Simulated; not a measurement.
# ZrO2: Li interstitial

Method: DFT PBEsol, scalar-relativistic, plane waves, PAW. (420 eV cutoff, 2×2×2 k-mesh, shifted by half a step, Gaussian smearing of 0.01 eV, collinear spin in charge 0 alone)

Host crystal, relaxed:

```xyz
12
Lattice="5.1282 0.0000 -0.0074 0.0000 5.2113 0.0000 -0.8770 0.0000 5.2223" Properties=species:S:1:pos:R:3 pbc="T T T"
Zr    3.0133    4.9859    4.1235
Zr    3.4519    2.8310    1.5123
Zr    0.7993    2.3803    3.7026
Zr    1.2379    0.2253    1.0914
O    -0.3787    0.8517    4.3927
O     0.0599    1.7540    1.7816
O     2.8098    1.3431    0.1021
O     1.8799    3.9487    2.5016
O     2.3713    1.2625    2.7133
O     1.4414    3.8682    5.1128
O     4.1913    3.4573    3.4334
O     4.6298    4.3596    0.8222
```

Supercell of 48 atoms, rows in host cell vectors: 1 -1 1; -1 -1 -1; 1 1 -1. Atoms relax at the host's cell, keeping the symmetry that the supercell leaves at the site. The cell is small, so energies carry finite-size errors of tenths of an eV. The host's Kohn–Sham gap is 3.59 eV. Atoms are taken from and returned to the elements' standard states. Charged cells are corrected for image charges with the computed static dielectric tensor (mean 20.5) and aligned with the host's potential at far atoms (alignment terms reach 0.09 eV). No band-filling term is added, and the Fermi level counts from the host's valence band top.

Starting moments were lost in some runs.

Defect: Li interstitial set at (0.000, 0.000, 0.500) of the host cell. Before relaxation its nearest neighbours are 2 O at 1.98 Å, 2 O at 2.00 Å, 2 Zr at 2.27 Å.

```tsv
charge	E_f at the valence band top (eV)	over the neutral state (eV)	moment (μB)	largest move (Å)	atoms near the site
+1	-2.87	-3.59	0.00	0.20	4 O at 1.92 Å, 2 Zr at 2.48 Å
0	0.72	0.00	0.00	0.20	2 O at 1.91 Å, 2 O at 1.93 Å, 2 Zr at 2.48 Å
```

Among the charges computed the stable one is +1 at the valence band top and stays so across the gap. In charge 0 the extra carrier would gain by moving to a band edge of the host, so it isn't bound in the gap. In charge 0 the cell has partly filled bands: a level of the defect may be part filled, the carrier may sit in the host's bands, or levels may cross between the k points, so transitions that involve it are doubtful. Other sites of the defect weren't tried.

Time and hardware: 6 of the runs behind this needed 1.2 s to 4.6 min of wall time each (median 8.4 s), on 1 to 4 threads of Arm Neoverse V2 or virtual AMD Turin (Zen 5), where recorded. Of these: PBEsol single point (48 atoms), 12 s on 4 threads; PBEsol relaxation (2 runs, 49 atoms), 53 s to 4.6 min each on 4 threads. Launch command of the longest: `dft run input.yaml --threads 4 --pin off --max-ram 10240MiB --backend cpu --events-out ev --progress --plain --runs-dir out`. The times give a sense of scale, and aren't a controlled comparison. Some machines were shared, so the times are rough. The program was a development build.
